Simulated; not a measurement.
input.yaml

```yaml
crystal:
  lattice:
    - [4.182, 0.0, 0.0]
    - [0.0, 4.182, 0.0]
    - [0.0, 0.0, 4.182]
  atoms:
    - { symbol: Rb, position: [0.0, 0.0, 0.0] }
    - { symbol: V, position: [0.5, 0.5, 0.5], spin: 2.49 }
    - { symbol: F, position: [0.5, 0.5, 0.0] }
    - { symbol: F, position: [0.0, 0.5, 0.5] }
    - { symbol: F, position: [0.5, 0.0, 0.5] }
basis:
  ecutwfc: 420
kpoints:
  mp_grid: { grid: [6, 6, 6] }
hamiltonian:
  xc: pbe
  hubbard: { sites: [{ species: V, l: d, u_eff: 3.25 }] }
scf:
  occupations: { method: gaussian, width: 0.02 }
output:
  forces: true
  stress: true
  eigenvalues: true
  populations: true
  write_density: true
  write_potential: true
  elf: true
  volumetric_format: npy
magnetization:
  spin_polarized: true
relax:
  adjacent_minimum: "off"
  f_tol: 0.005
  max_steps: 80
  cell: { stress_tol: 0.05 }
```

Run as
```bash
dft run input.yaml --threads 1 --pin off --max-ram 2560MiB --backend cpu --events-out ev --progress --plain --runs-dir out
```

All numbers below come from DFT PBE+U, scalar-relativistic, plane waves, PAW.

Abridged output (final results; tables in files aren't shown):

```
SCF 8 converged in 6 iterations: F = -8608.816488 eV  dr2 = 1.09e-11
SCF converged after 6 iterations
Magnetization: 3.0000 μB (23.0000 up, 20.0000 down)
Absolute magnetization: 3.0528 μB (∫|ρ↑−ρ↓|, with the PAW one-centre terms)
Spin contamination: 0.0037 ħ² per cell (⟨S²⟩ above its minimum at these occupations)
Per-site moments (μB) at R_I (Å): [(0.00337286, 1.24558339), (2.30539852, 0.88076046), (0.01779807, 0.88076046), (0.01779807, 0.88076046), (0.01779807, 0.88076046)]
Free energy (F): -8608.816488 eV
Harris-Foulkes:  -8608.816488 eV  (|F-HF|=3.64e-12)
Internal energy: -8608.816488 eV  (E = F + TS)
E sigma→0 (E₀):  -8608.816488 eV
Fermi energy:    8.187646 eV
--- Per-component energies (eV) ---
  E_band       = -394.110089
  E_kinetic    = 1146.721055
  E_local      = -3777.804714  (includes V_loc(G=0)·N_el)
  E_nonlocal   = 355.775394
  E_hartree    = 1466.077771
  E_xc         = -499.398616
  E_vxc        = -607.470965  (∫ρ·V_xc dr)
  E_hubbard    = 0.706023  (on-site DFT+U / exact-exchange correction)
  E_vhub       = -4.208713  (the Hubbard potential's part of the band-sum identity)
  E_paw        = -4337.088566  (= ΣΔE_a)
  E_vpaw       = -439.284126  (= ΣTr[D̂ρ^β])
  E_aug_tail   = 0.006402  (compensation charges beyond the density's cutoff)
  E_ewald      = -2963.811238
  E_smearing   =  0.000000  (= −TS)
--- Forces (eV/Å), atoms counted from 1 ---
  atom   1  Rb     0.00000000     0.00000000     0.00000000
  atom   2  V      0.00000000     0.00000000     0.00000000
  atom   3  F      0.00000000     0.00000000     0.00000000
  atom   4  F      0.00000000     0.00000000     0.00000000
  atom   5  F      0.00000000     0.00000000     0.00000000
--- Stress (GPa, compression-positive) ---
        0.020644       0.000000       0.000000
        0.000000       0.020644       0.000000
        0.000000       0.000000       0.020644
  P = ⅓ Tr σ = 0.0206 GPa (0.206 kbar)
--- Band table (eV; the first three rows and the last of 40) ---
  k-point 0 ↑: bands = ["-57.0842", "-30.9864", "-30.9864", "-30.9864", "-19.3447", "-16.6160", "-16.2877", "-16.2877", "-3.4422", "-3.4422", "-3.4422", "1.2955", "1.2955", "1.2955", "2.4736", "2.4736", "2.4736", "2.7159", "2.7159", "2.7159", "5.5804", "5.5804", "5.5804", "9.5787", "10.2092", "10.2092", "12.7159", "12.7159"]
  k-point 1 ↑: bands = ["-57.0842", "-30.9905", "-30.9863", "-30.9863", "-19.3340", "-16.6004", "-16.2927", "-16.2870", "-3.4493", "-3.4252", "-3.4252", "1.1679", "1.2984", "1.2984", "2.3592", "2.3592", "2.4306", "2.4790", "2.6463", "2.6463", "5.5902", "5.7858", "5.7858", "9.9830", "10.2175", "10.5021", "12.9142", "13.0166"]
  k-point 2 ↑: bands = ["-57.0840", "-30.9988", "-30.9862", "-30.9862", "-19.3124", "-16.5728", "-16.3001", "-16.2857", "-3.4630", "-3.3905", "-3.3905", "0.9115", "1.3060", "1.3060", "2.0815", "2.1225", "2.1225", "2.3438", "2.5534", "2.5534", "5.6098", "6.1603", "6.1603", "10.2323", "10.5369", "11.4483", "13.3421", "13.4635"]
  k-point 19 ↓: bands = ["-54.4092", "-28.3707", "-28.3707", "-28.3707", "-19.2601", "-16.2705", "-16.2705", "-16.2705", "-3.6905", "-3.6905", "-3.6905", "0.1533", "1.3304", "1.3304", "1.9343", "1.9343", "1.9343", "2.9975", "2.9975", "2.9975", "12.6283", "12.6283", "12.6283", "13.0245", "13.0245", "13.0245", "13.2382", "13.2382"]
Occupation matrices written to <dir>
--- Relaxed structure (6 steps of the walk, 6 accepted, 2 SCFs on fresh bases) ---
  F+E_penalty+E_count = -8608.81648830 eV   max|allowed force component| = 4.660e-29 eV/Å   (the final SCF, on the basis selected at the relaxed cell)
  cell:  # Å, volume = 77.8738 Å³
    - [4.27035376, 0.0, 0.0]
    - [0.0, 4.27035376, 0.0]
    - [0.0, 0.0, 4.27035376]
  atoms:
    - { symbol: Rb, position: [0.0, 0.0, 0.0] }
    - { symbol: V, position: [0.49999999, 0.49999999, 0.49999999] }
    - { symbol: F, position: [0.49999999, 0.49999999, 0.0] }
    - { symbol: F, position: [0.0, 0.49999999, 0.49999999] }
    - { symbol: F, position: [0.49999999, 0.0, 0.49999999] }
--- Löwdin populations: 5 sites ---
  site symbol q [e]    m [muB]
     0     Rb      8.1509     0.0039
     1      V     11.7611     2.9452
     2      F      7.6481     0.0125
     3      F      7.6481     0.0125
     4      F      7.6481     0.0125
  spilling = 0.003340 (of n_electrons = 43.000000)
```

The relaxation met its thresholds.

It took 38 s on 1 thread of Intel(R) Xeon(R) CPU @ 2.60GHz (Ice Lake) (shared host), peak memory 0.51 GiB.

The state reached may not be the lowest one. The cell holds one magnetic atom, so it can only be ferromagnetic; an antiferromagnetic order may lie lower.